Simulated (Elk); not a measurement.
**LiBr at several volumes, all electrons**

```xyz
2
Lattice="0.0000 2.7227 2.7227 2.7227 0.0000 2.7227 2.7227 2.7227 0.0000" Properties=species:S:1:pos:R:3 pbc="T T T"
Li    0.0000    0.0000    0.0000
Br    2.7227    2.7227    2.7227
```

Atoms are numbered in the order listed.

Structure from Materials Project entry mp-23259 (possibly hypothetical), not relaxed further.

The calculation used DFT, PBE, all-electron APW+lo, Dirac cores, scalar-relativistic bands in Elk 11.2.3 with local patches.

Settings: a Γ-centred 9×9×9 k mesh, Fermi–Dirac smearing of 0.0136 eV, R·Kmax = 8 on the mean sphere radius, lmax = 10, no spin polarisation; no run of a second program bears this one out, and levels, gaps and moments can depend on Elk's basis and start.

Sphere radii are held at Li 1.80, Br 2.40 bohr in all runs.

```json
{"run": "V/V(cell) = 0.9405", "gap on the k mesh (eV)": "?", "sphere charge Li1 (e)": "2.108", "sphere charge Br2 (e)": "33.582"}
{"run": "V/V(cell) = 0.97", "gap on the k mesh (eV)": "?", "sphere charge Li1 (e)": "2.100", "sphere charge Br2 (e)": "33.572"}
{"run": "V/V(cell) = 1", "gap on the k mesh (eV)": "?", "sphere charge Li1 (e)": "2.093", "sphere charge Br2 (e)": "33.563"}
```

Question: Fill in "gap on the k mesh (eV)" for the row "V/V(cell) = 0.97".

Answer: 5.23.

Question: Give the missing entry: row "V/V(cell) = 0.9405", column "gap on the k mesh (eV)".

Answer: 5.38.

Question: Fill in "gap on the k mesh (eV)" for the row "V/V(cell) = 1".

Answer: 5.09.

Timing: 3 timed runs behind this (inputs of 2 atoms) needed 24 to 36 s of wall time each, on one thread of Arm Neoverse V1 (where recorded). Launch command of the longest: `OMP_NUM_THREADS=1 elk`. Some hosts were shared with other jobs, which can slow a run.
